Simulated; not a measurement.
# VRu: a tetragonal deformation path

One table from this session's results is given with a row withheld; the runs are named, their logs left out.

Computed with an electronic-structure code (DFT PBEsol, scalar-relativistic, plane waves, PAW, unless a step's input says otherwise).

## Starting point

The structure is cubic, space group Pm-3m (No. 221). The conventional cell has a = 3.000 Å, b = 3.000 Å, c = 3.000 Å, α = 90.00°, β = 90.00°, γ = 90.00°. Around V (site symmetry m-3m) lie 8 Ru at 2.60 Å. Around Ru (site symmetry m-3m) lie 8 V at 2.60 Å.

Structure file:

```
V Ru
1.0
     3.00000    0.00000    0.00000
     0.00000    3.00000    0.00000
     0.00000    0.00000    3.00000
V Ru
1 1
Direct
  0.50000 0.50000 0.50000
  0.00000 0.00000 0.00000
```

The cell is taken as given, not relaxed at this level.

Set-up of the first run:

Contents of input.yaml:

```yaml
crystal:
  lattice:
    - [3.0, 0.0, 0.0]
    - [0.0, 3.0, 0.0]
    - [0.0, 0.0, 3.0]
  atoms:
    - { symbol: V, position: [0.5, 0.5, 0.5], spin: 0.21 }
    - { symbol: Ru, position: [0.0, 0.0, 0.0] }
basis:
  ecutwfc: 420
kpoints:
  mp_grid: { grid: [18, 18, 18] }
hamiltonian:
  xc: pbesol
scf:
  occupations: { method: gaussian, width: 0.15 }
output:
  forces: true
  stress: true
  eigenvalues: true
  populations: true
magnetization:
  spin_polarized: true
```

Command:

```
dft run input.yaml --threads 1 --pin off --max-ram 2560MiB --backend cpu --events-out ev --progress --plain --runs-dir out
```

Steps of the session up to this table: Zero of the scan; Point ρ = 0.707; At ρ = 1.414; Point ρ = 0.850; At ρ = 1.200; ρ = 0.780; At ρ = 1.300; At ρ = 0.920; ρ = 1.100.

One table of the session follows, with a row left open; its other results are not shown here.

| ρ | ΔE (meV/atom) | pressure (GPa) |
| --- | --- | --- |
| 0.707 | 576.3 | 8.5 |
| 0.780 | ? | ? |
| 0.850 | 105.4 | -4.8 |
| 0.920 | 22.6 | -6.8 |
| 1.000 | 0.0 | -7.2 |
| 1.100 | 15.8 | -6.5 |
| 1.200 | 54.4 | -5.4 |
| 1.300 | 103.4 | -5.0 |
| 1.414 | 148.7 | -4.9 |

**Question.** Estimate the row for ρ = 0.780.

Worked estimate for «ΔE (meV/atom)». A straight line through the neighbours (0.707, 576.3) and (0.850, 105.4) gives 576.3 + (105.4 − 576.3) × (0.780 − 0.707) / (0.850 − 0.707) = 335.9; a parabola fitted to 3 rows on both sides gives 285.3.

As computed: ΔE (meV/atom): 296.1; pressure (GPa): -0.2. In «ΔE (meV/atom)» the line misses by +39.8 and the parabola by -10.8.

Caveats from the session: Warnings in the runs' records: seeded moment not kept.

Time and hardware: 9 of the runs behind this (PBEsol single point; inputs of 2 atoms) needed 41 s to 2.4 min of wall time each (median 2.2 min), on one thread of Arm Neoverse V1. The hosts were shared, so the times are rough. The program was a development build.
